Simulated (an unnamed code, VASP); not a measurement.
## Te2Mo: VASP beside the unnamed code

One calculation is typed for both programs; each brings its own data sets. How far apart do they land? The cell is taken from a series of runs on this material, whose earlier steps may have relaxed, scaled, displaced or heated it; both programs get it as it stands.

Program: the unnamed code. Level of theory: plane waves, with VASP 6.6.1 beside it; PBEsol. Results are calculated unless marked as measured.

## 1. The starting structure

The cell holds 3 atoms: 2 Te and 1 Mo. Its edges and angles: a = 3.444 Å, b = 3.444 Å, c = 30.500 Å, α = 90.0°, β = 90.0°, γ = 120.0°. It derives from Te2Mo. Vacuum lies along c.

Coordinates:

```cif
data_structure
_symmetry_space_group_name_H-M 'P 1'
_symmetry_Int_Tables_number 1
_cell_length_a 3.4442
_cell_length_b 3.4442
_cell_length_c 30.5000
_cell_angle_alpha 90.000
_cell_angle_beta 90.000
_cell_angle_gamma 120.000
_cell_volume 313.34
loop_
_atom_site_label
_atom_site_type_symbol
_atom_site_fract_x
_atom_site_fract_y
_atom_site_fract_z
_atom_site_occupancy
Te1 Te 0.33333 0.66667 0.44047 1
Te2 Te 0.33333 0.66667 0.55953 1
Mo3 Mo 0.66667 0.33333 0.50000 1
```

## 2. VASP: single point, PBEsol, pair 1

A single point takes one fixed geometry, so differences don't come from the geometry; what else differs is listed under the comparison.

Lines of VASP's logs that name or quote its potential files are left out.

Input file INCAR:

```
SYSTEM = Te2Mo
PREC = Accurate
ENCUT = 400
EDIFF = 1E-06
NELM = 120
ISMEAR = -1
SIGMA = 0.02
LREAL = .FALSE.
ALGO = Normal
GGA = PS
NBANDS = 19
LASPH = .TRUE.
LORBIT = 11
LWAVE = .FALSE.
LCHARG = .FALSE.
ISIF = 2
LDIPOL = .TRUE.
IDIPOL = 3
DIPOL = 0.5 0.5 0.5
LVHAR = .TRUE.
GGA_COMPAT = .FALSE.
EFERMI = MIDGAP
NELMDL = -8
KPAR = 2
```

Input file POSCAR:

```
Te2Mo
1.0
    3.4442427173      0.0000000000      0.0000000000
   -1.7221213586      2.9828016900      0.0000000000
    0.0000000000      0.0000000000     30.5000000000
Te Mo
2 1
Direct
    0.3333333334      0.6666666666      0.4404695171
    0.3333333334      0.6666666666      0.5595304829
    0.6666666667      0.3333333333      0.5000000000
```

Input file KPOINTS:

```
Automatic mesh
0
Gamma
6 6 1
0 0 0
```

The projector-augmented-wave data sets are Te and Mo_sv (PBE family, release 64).

The run is started by

```bash
$ mpirun -np 2 vasp_std
```

Numbers of over 12 decimals in the logs are rounded to 6 here.

The program printed:

```text
[banner, memory and clock lines left out]
running    2 mpi-ranks, on    1 nodes
 distrk:  each k-point on    1 cores,    2 groups
 distr:  one band on    1 cores,    1 groups

 POSCAR found type information on POSCAR TeMo
 POSCAR found :  2 types and       3 ions
|                                                                             |
|               ----> ADVICE to this user running VASP <----                  |
|                                                                             |
|     You enforced a specific xc type in the INCAR file but a different       |
|     [... a line on the potential file left out ...]
|     I HOPE YOU KNOW WHAT YOU ARE DOING!                                     |
|                                                                             |

 LDA part: xc-table for (Slater+PW92), standard interpolation
 POSCAR, INCAR and KPOINTS ok, starting setup
 FFT: planning ... GRIDC
 FFT: planning ... GRID_SOFT
 FFT: planning ... GRID
 WAVECAR not read
 entering main loop
       N       E                     dE             d eps       ncg     rms          rms(c)
DAV:   1     0.120557507835E+03    0.12056E+03   -0.11164E+04   378   0.815E+02
DAV:   2    -0.104239085455E+02   -0.13098E+03   -0.12860E+03   368   0.180E+02
DAV:   3    -0.201806608417E+02   -0.97568E+01   -0.96822E+01   377   0.441E+01
DAV:   4    -0.203533443697E+02   -0.17268E+00   -0.17246E+00   373   0.620E+00
DAV:   5    -0.203554531930E+02   -0.21088E-02   -0.21087E-02   373   0.774E-01
DAV:   6    -0.203554986272E+02   -0.45434E-04   -0.45434E-04   379   0.900E-02
DAV:   7    -0.203554991682E+02   -0.54096E-06   -0.54083E-06   381   0.998E-03
DAV:   8    -0.203554991779E+02   -0.97571E-08   -0.96528E-08   286   0.121E-03    0.172E+01
DAV:   9    -0.198498501457E+02    0.50565E+00   -0.36096E+00   291   0.115E+01    0.631E+00
DAV:  10    -0.198328019368E+02    0.17048E-01   -0.37038E+00   289   0.906E+00    0.442E+00
DAV:  11    -0.195997355368E+02    0.23307E+00   -0.11981E+00   272   0.567E+00    0.153E+00
DAV:  12    -0.196031823202E+02   -0.34468E-02   -0.89628E-02   317   0.159E+00    0.952E-01
DAV:  13    -0.195961088738E+02    0.70734E-02   -0.37190E-02   311   0.115E+00    0.179E-01
DAV:  14    -0.195961158147E+02   -0.69408E-05   -0.12549E-03   317   0.206E-01    0.107E-01
[...]
DAV:  20    -0.195969523278E+02   -0.66756E-04   -0.43191E-06   289   0.717E-03    0.393E-03
DAV:  21    -0.195969761534E+02   -0.23826E-04   -0.67961E-07   271   0.388E-03    0.422E-03
DAV:  22    -0.195969909904E+02   -0.14837E-04   -0.39254E-07   241   0.222E-03    0.190E-03
DAV:  23    -0.195969979811E+02   -0.69907E-05   -0.24055E-07   226   0.246E-03    0.101E-03
DAV:  24    -0.195970018702E+02   -0.38891E-05   -0.12318E-07   236   0.101E-03    0.818E-04
DAV:  25    -0.195970042157E+02   -0.23455E-05   -0.32285E-08   202   0.566E-04    0.242E-04
DAV:  26    -0.195970054339E+02   -0.12181E-05   -0.15366E-08   188   0.366E-04    0.259E-04
DAV:  27    -0.195970059648E+02   -0.53092E-06   -0.62804E-09   172   0.313E-04
   1 F= -.19597006E+02 E0= -.19597006E+02  d E =-.419001E-14
```

Hardware: 2 MPI ranks of Intel Xeon Platinum 8488C (Sapphire Rapids), shared host.

OUTCAR, selected parts (step 2):

```text
ion  position               nearest neighbor table
   1  0.333  0.667  0.440-   3 2.69   3 2.69   3 2.69   2 3.63
   2  0.333  0.667  0.560-   3 2.69   3 2.69   3 2.69   1 3.63
   3  0.667  0.333  0.500-   1 2.69   2 2.69   1 2.69   2 2.69   1 2.69   2 2.69

  LATTYP: Found a hexagonal cell.
 ALAT       =     3.4442427173
 C/A-ratio  =     8.8553573320

 Subroutine GETGRP returns: Found 12 space group operations
 (whereof 12 operations were pure point group operations)

The static configuration has the point symmetry D_3h.

 Found      7 irreducible k-points:

   k-points           NKPTS =      7   k-points in BZ     NKDIM =      7   number of bands    NBANDS=     19

   dimension x,y,z NGX =    24 NGY =   24 NGZ =  200
   dimension x,y,z NGXF=    48 NGYF=   48 NGZF=  400

   ENCUT  =  400.0 eV  29.40 Ry    5.42 a.u.   5.62  5.62 49.74*2*pi/ulx,y,z

   NELECT =      26.0000    total number of electrons

 k-points in reciprocal lattice and weights: Automatic mesh
   0.00000000  0.00000000  0.00000000       0.028
   0.16666667 -0.00000000  0.00000000       0.167
   0.33333333 -0.00000000  0.00000000       0.167
   0.50000000 -0.00000000  0.00000000       0.083
   0.16666667  0.16666667  0.00000000       0.167
   0.33333333  0.16666667  0.00000000       0.333
   0.33333333  0.33333333  0.00000000       0.056

 dipolmoment           0.000000      0.000000     -0.000000 electrons x Angstroem

 average (electrostatic) potential at core
       1 -95.7075       2 -95.7075       3 -82.8983

 E-fermi :  -1.2065

 k-point     1 :       0.0000    0.0000    0.0000
  band No.  band energies     occupation
    ...
      9      -3.4237      2.00000
     10      -3.4237      2.00000
     11      -2.6091      2.00000
     12      -2.6091      2.00000
     13      -2.5483      2.00000
     14       1.5991      0.00000
     15       1.5991      0.00000
     16       1.9003      0.00000
     17       1.9003      0.00000
     18       2.4345      0.00000
    ...

 k-point     2 :       0.1667   -0.0000    0.0000
  band No.  band energies     occupation
    ...
      9      -4.2571      2.00000
     10      -3.0827      2.00000
     11      -3.0801      2.00000
     12      -2.6718      2.00000
     13      -2.5737      2.00000
     14       0.2385      0.00000
     15       0.5400      0.00000
     16       1.1205      0.00000
     17       1.8349      0.00000
     18       2.9228      0.00000
    ...

 k-point     3 :       0.3333   -0.0000    0.0000
  band No.  band energies     occupation
    ...
      9      -5.4299      2.00000
     10      -3.8259      2.00000
     11      -3.4356      2.00000
     12      -2.9367      2.00000
     13      -2.3187      2.00000
     14      -0.3568      0.00000
     15       0.1120      0.00000
     16       0.9361      0.00000
     17       2.0374      0.00000
     18       3.9051      0.00000
    ...

  Total        1.0910605      1.0910605      0.3353602      0.0000000     -0.0000000     -0.0000000
  in kB        5.5788084      5.5788084      1.7147631      0.0000000     -0.0000000     -0.0000000
  external PRESSURE =       4.2907933 kB  Pullay stress =       0.0000000 kB

  energy-cutoff  :      400.00
  volume of cell :      313.34
      direct lattice vectors                 reciprocal lattice vectors
     3.444242717  0.000000000  0.000000000     0.290339585  0.167627637  0.000000000
    -1.722121359  2.982801690  0.000000000     0.000000000  0.335255275  0.000000000
     0.000000000  0.000000000 30.500000000     0.000000000  0.000000000  0.032786885

 POSITION                                       TOTAL-FORCE (eV/Angst)
 -----------------------------------------------------------------------------------
      0.00000      1.98853     13.43432        -0.000000      0.000000     -0.121284
      0.00000      1.98853     17.06568         0.000000      0.000000      0.121284
      1.72212      0.99427     15.25000         0.000000     -0.000000      0.000000
 -----------------------------------------------------------------------------------
    total drift:                               -0.000001      0.000000      0.000000

  FREE ENERGIE OF THE ION-ELECTRON SYSTEM (eV)
  ---------------------------------------------------
  free  energy   TOTEN  =       -19.5970059648 eV

  energy  without entropy=      -19.5970059648  energy(sigma->0) =      -19.59700596

 vacuum level on the upper side and lower side of the slab         3.052         3.052

 total charge
# of ion       s       p       d       tot
------------------------------------------
    1        1.385   1.993   0.067   3.445
    2        1.385   1.993   0.067   3.445
    3        2.262   6.159   4.033  12.453
--------------------------------------------------
tot          5.031  10.145   4.168  19.344

[... 3 further parts left out ...]
```

## 3. The unnamed code: single point, PBEsol, pair 1

The unnamed code runs on its default PAW (the set named soft_2) files.

The same cell, functional, mesh and smearing now go to the unnamed code, which takes its cutoff from its data sets.

Input file input.yaml:

```yaml
crystal:
  lattice:
    - [3.4442427173, 0.0, 0.0]
    - [-1.7221213586, 2.98280169, 0.0]
    - [0.0, 0.0, 30.5]
  atoms:
    - { symbol: Te, position: [0.3333333333, 0.6666666667, 0.4404695171] }
    - { symbol: Mo, position: [0.6666666667, 0.3333333333, 0.5] }
    - { symbol: Te, position: [0.3333333333, 0.6666666667, 0.5595304829] }
  periodic: [true, true, false]
kpoints:
  mp_grid: { grid: [6, 6, 1] }
  band_path:
    path:
      - [0, 0, 0]
      - [0.5, 0, 0]
      - [0.3333333333333, 0.3333333333333, 0]
      - [0, 0, 0]
    npoints: 6
hamiltonian:
  xc: pbesol
scf:
  occupations: { method: fermi_dirac, width: 0.02 }
  n_extra_bands: 5
output:
  eigenvalues: true
  forces: true
  stress: true
```

The run is started by

```bash
$ dft run input.yaml --threads 32 --pin off --max-ram 129024MiB --backend cuda --devices 1 --max-vram 157GiB --events-out ev --progress --plain --runs-dir out
```

The program printed:

```text
scf.n_extra_bands = 5 over 23 filled bands (N_el = 46.0): the run solves 28 bands
GPUs: using 1 of 1 available (devices: 1).
Engine: dft, aarch64-unknown-linux-gnu
Pseudopotentials: kind: paw
Pseudopotential: Te, paw, valence charge 16, recommended cutoff 420 eV (normal), Te.paw
Pseudopotential: Mo, paw, valence charge 14, recommended cutoff 420 eV (normal), Mo.paw
Functional definition: PBEsol
  exchange = pbesol_x
  correlation = pbesol_c
device memory: the entry about to start is reckoned to put 9.3 GiB on a device that reports 182.5 GiB free (of which the cap on the GPU budget leaves the run 157.0 GiB)
GPU FFT provider: cuFFT
GPU libraries: cuBLAS 13.8.1, cuFFT 12.4.0, cuSOLVER 12.3.2
GPU matrix products: emulated (plane waves: as basis.precision tells), large ones in fixed point in workspaces of 1.00 GiB
Crystal: 3 atoms, lattice volume = 313.342 Å³
Basis set: ecut = 420 eV, 6089 PW (Γ), exchange–correlation on 48×48×432 points (8 copies of the dense FFT grid, shifted against one another)
Bands: 28, of which v1, the nominal top of the filled ones, is band 23 counted from 1 (22 counted from 0)
Symmetry: 12 space group operations
Space group: P-6m2 (ITA 187), of the structure as read, at distance tolerance 6.8e-5 Å
k-points: 7 of 36 (time reversal used)
Non-local potential: Te, projectors of the file, l = 0: 2, l = 1: 2, l = 2: 2, l = 3: 2
Non-local potential: Mo, projectors of the file, l = 0: 3, l = 1: 2, l = 2: 2, l = 3: 1
PAW form: soft (Blöchl's): semilocal exchange-correlation on the pseudo side does not see the compensation charge
PAW frozen core: Te, regenerated for the run's functional, and the local potential with it (the file was generated under x = pbe(κ = 0.804, μ = 0.219515), c = pbe(β = 0.066725))
PAW frozen core: Mo, regenerated for the run's functional, and the local potential with it (the file was generated under x = pbe(κ = 0.804, μ = 0.219515), c = pbe(β = 0.066725))
PAW one-centre angular grid: Te, 590 points (default); XC on 64 Gauss nodes
PAW one-centre angular grid: Mo, 590 points (default); XC on 64 Gauss nodes
Initial density: superposition of atomic densities (neutral atoms: chi_scale 0, normalization atom), corrected by the library's trained network
Initial wavefunctions: pseudopotential atomic-orbital guess
GPU buffer pool allocated for 124416 grid points (all kernels)
GPU transforms: local potential and band sums: pruned to the plane-wave sphere, on 24×24×216
Functional: x = pbesol(κ = 0.804, μ = 0.123457), c = pbesol(β = 0.046)
SCF iter   1: F=—  HF=-18701.262164 eV  |F-HF|=—  |Δ(HF+E_count)|=         —  Δρ=2.94e-3  dr2=1.64e-2  ethr=1.77e-3  ⟨swp⟩=17.1  Hψ=1507  notcnv=0
preconditioner: auto → Resta (q_TF=auto, 1.982 Å⁻¹)  ε∞=2.4  [insulator: Δε(μ)=1.292 eV  Ē_g=7.507 eV  σ=0.020 eV  W_gap=1.00  n_scr=18 (ndim 8)  ℏωp=8.9 eV  f_vac=0.746  D(μ)=0.00/eV (n_scr^D=0)  ε∞_Penn≈2.4  vacuum switching on, ρ_ref=4.1e-3 e/Å³]
SCF iter   2: F=—  HF=-18701.259190 eV  |F-HF|=—  |Δ(HF+E_count)|=   2.97e-3  Δρ=1.40e-3  dr2=5.16e-3  ethr=3.57e-5  ⟨swp⟩=4.0  Hψ=528  notcnv=0  defer=7
SCF iter   3: F=—  HF=-18701.261786 eV  |F-HF|=—  |Δ(HF+E_count)|=   2.60e-3  Δρ=1.18e-3  dr2=1.30e-2  ethr=1.12e-5  ⟨swp⟩=3.7  Hψ=422  notcnv=0  defer=7  recentre
SCF iter   4: F=—  HF=-18701.260769 eV  |F-HF|=—  |Δ(HF+E_count)|=   1.02e-3  Δρ=2.72e-4  dr2=1.56e-4  ethr=1.12e-5  ⟨swp⟩=2.9  Hψ=315  notcnv=0  defer=7
SCF iter   5: F=—  HF=-18701.260697 eV  |F-HF|=—  |Δ(HF+E_count)|=   7.23e-5  Δρ=4.19e-5  dr2=5.99e-6  ethr=3.39e-7  ⟨swp⟩=4.3  Hψ=454  notcnv=0  defer=7
SCF iter   6: F=—  HF=-18701.261046 eV  |F-HF|=—  |Δ(HF+E_count)|=   3.48e-4  Δρ=1.46e-5  dr2=8.63e-7  ethr=1.30e-8  ⟨swp⟩=3.1  Hψ=409  notcnv=0  defer=7
SCF iter   7: F=-18701.261047 eV  HF=-18701.261047 eV  |F-HF|=5.51e-8  |Δ(HF+E_count)|=   1.78e-6  Δρ=3.24e-6  dr2=4.52e-8  ethr=2.17e-10  ⟨swp⟩=16.3  Hψ=1317  notcnv=0
SCF 1 converged in 7 iterations: F = -18701.261047 eV  dr2 = 4.52e-8
  greatest PAW one-centre occupation: 0.999 electrons in one spin orbital (limit 2), on the Mo atom at site 1 (counted from 0), in its partial waves of l = 0
device memory: the entry about to start is reckoned to put 2.0 GiB on a device that reports 182.5 GiB free (of which the cap on the GPU budget leaves the run 157.0 GiB)
NSCF: frozen V_eff on 19 k-points, pencils in batches of 32, up to order 124
SCF converged after 7 iterations
Free energy (F): -18701.261047 eV
Harris-Foulkes:  -18701.261047 eV  (|F-HF|=5.51e-8)
Internal energy: -18701.261047 eV  (E = F + TS)
E sigma→0 (E₀):  -18701.261047 eV
Fermi energy:    -4.260688 eV
--- Per-component energies (eV) ---
  E_band       = -1361.509439
  E_kinetic    = 807.220046
  E_local      = -110930.581587  (includes V_loc(G=0)·N_el)
  E_nonlocal   = -469.477456
  E_hartree    = 55288.800525
  E_xc         = -430.795034
  E_vxc        = -438.979940  (∫ρ·V_xc dr)
  E_paw        = -12314.452781  (= ΣΔE_a)
  E_vpaw       = -907.245966  (= ΣTr[D̂ρ^β])
  E_aug_tail   = -0.000315  (compensation charges beyond the density's cutoff)
  E_ewald      = 49347.066624
  E_core_change = 0.958930  (= ΣΔE_core)
  E_smearing   = -0.000000  (= −TS)
  E_closure    = -0.000000  (closes the sum)
  Σ components = -18701.261047   (vs F -18701.261047, Δ=0.00e0)
--- Forces (eV/Å), atoms counted from 1 ---
  atom   1  Te    -0.00000000    -0.00000000    -0.08864858
  atom   2  Mo    -0.00000000     0.00000000     0.00000000
  atom   3  Te    -0.00000000    -0.00000000     0.08864858
  max |Σ_I F_I| component: 2.31e-17 eV/Å
--- 2D stress c σ (N/m, compression-positive) ---
        1.757245       0.000000       0.000000
        0.000000       1.757245       0.000000
        0.000000       0.000000       0.000000
  P = ½ c Tr σ = 1.7572 N/m
--- Band table (eV; the first three rows and the last of 7) ---
[... rows of the band table ...]
  ° read free of the cell's end (the report's vacuum.weakly_bound_levels)
```

The job ended after 1.6 s (1 × NVIDIA GB200 with 32 threads of Arm Neoverse V2, shared host; peak memory 1.2 GiB).

## 4. Comparison

Known differences besides the potentials themselves: the unnamed code cuts the interaction across the vacuum, VASP repeats the sheet with a dipole correction (LDIPOL); the data sets hold 46 valence electrons in the unnamed code (on its default PAW (the set named soft_2) files) and 26 in VASP; the cutoff is 420 eV in the unnamed code and 400 eV in VASP; the unnamed code makes its cores anew for this functional, VASP keeps those of its PBE data sets. Total energies have different zeros and are not compared.

Both answers:

```tsv
quantity	unnamed code	VASP	difference
gap on the k mesh (eV)	1.271	1.276	-0.006
```

Forces (eV/Å; atoms numbered as in POSCAR):

```tsv
atom	unnamed code x, y, z	VASP x, y, z
Te1	0.000, 0.000, -0.089	0.000, 0.000, -0.121
Te2	0.000, 0.000, 0.089	0.000, 0.000, 0.121
Mo3	0.000, 0.000, 0.000	0.000, 0.000, 0.000
```

The forces differ by 15 meV/Å r.m.s., which is 26.9 % of the r.m.s. force of 0.057 eV/Å (both taken over all components). A gap on the mesh is an upper bound, since the band edges may lie between its points. Where the cell holds vacuum, a pressure given here is an average over it and none of the material.

## 5. Other set-ups

Further runs change the set-up of one program: the unnamed code's method, potentials or start, or VASP's data sets, cutoff or form of LDA. The table gives the unnamed code less VASP for each quantity, since a change that brings one quantity closer may part another.

```tsv
run	r.m.s. force difference (meV/Å)	gap on the k mesh (eV)
as above	15	-0.0060
VASP with the data sets Te_sv_GW and Mo and a cutoff of 520 eV	18	0.0036
```

## 6. The unnamed code: single point, PBEsol, pair 2

With cell and atoms fixed, the geometry can't cause a difference; cores, projectors, grids and the points listed under the comparison can. This pair takes another cell of the material, with 6 atoms against 3 for the pair before.

The cell is taken from a series of runs on this material, whose earlier steps may have relaxed, scaled, displaced or heated it; both programs get it as it stands.

input.yaml, the sections that differ from step 3:

```yaml
crystal:
  lattice:
    - [3.4389077306, 0.0, 0.0]
    - [-1.7194538653, 2.978181456, 0.0]
    - [0.0, 0.0, 43.8]
  atoms:
    - { symbol: Te, position: [0.3333333333, 0.6666666667, 0.3824180727] }
    - { symbol: Mo, position: [0.6666666667, 0.3333333333, 0.4238418147] }
    - { symbol: Te, position: [0.3333333333, 0.6666666667, 0.4653490213] }
    - { symbol: Te, position: [0.6666666667, 0.3333333333, 0.5346509787] }
    - { symbol: Mo, position: [0.3333333333, 0.6666666667, 0.5761581853] }
    - { symbol: Te, position: [0.6666666667, 0.3333333333, 0.6175819273] }
  periodic: [true, true, false]
scf:
  occupations: { method: fermi_dirac, width: 0.02 }
  n_extra_bands: 6
# kpoints, hamiltonian, output: as in step 3
```

The program printed:

```text
[...]
GPUs: using 1 of 1 available (devices: 1).
[...]
GPU FFT provider: cuFFT
GPU libraries: cuBLAS 13.8.1, cuFFT 12.4.0, cuSOLVER 12.3.2
[...]
Crystal: 6 atoms, lattice volume = 448.586 Å³
Basis set: ecut = 420 eV, 8715 PW (Γ), exchange–correlation on 48×48×600 points (8 copies of the dense FFT grid, shifted against one another)
[...]
atom   6  Te    -0.00000000     0.00000000     0.11754624
  max |Σ_I F_I| component: 2.78e-17 eV/Å
--- 2D stress c σ (N/m, compression-positive) ---
        4.502576       0.000000       0.000000
       -0.000000       4.502576       0.000000
        0.000000       0.000000       0.000000
  P = ½ c Tr σ = 4.5026 N/m
--- Band table (eV; the first three rows and the last of 7) ---
[... rows of the band table ...]
  ° read free of the cell's end (the report's vacuum.weakly_bound_levels)
[key lines of the parts left out:]
SCF converged after 10 iterations
Free energy (F): -37402.561593 eV
Fermi energy:    -4.225872 eV
```

Elapsed: 1.7 s, on 1 × NVIDIA GB200 with 32 threads of Arm Neoverse V2, shared host; peak memory 1.2 GiB.

[end of part 1 of 2]

[Lines on the potential files, build, host, timing and source positions are cut from VASP's logs without a mark.]

[Logs are printed without paths, hosts, clocks, repeated set-up lines and the standing remarks that a program may print on its own settings, such as how far it seeks lower states.]

[Hosts, paths, dates, database ids (printed as entryN), source tags and the programs' standing remarks are cut or masked in the printed files.]

[VASP runs that did not converge can be left out without a line of their own.]
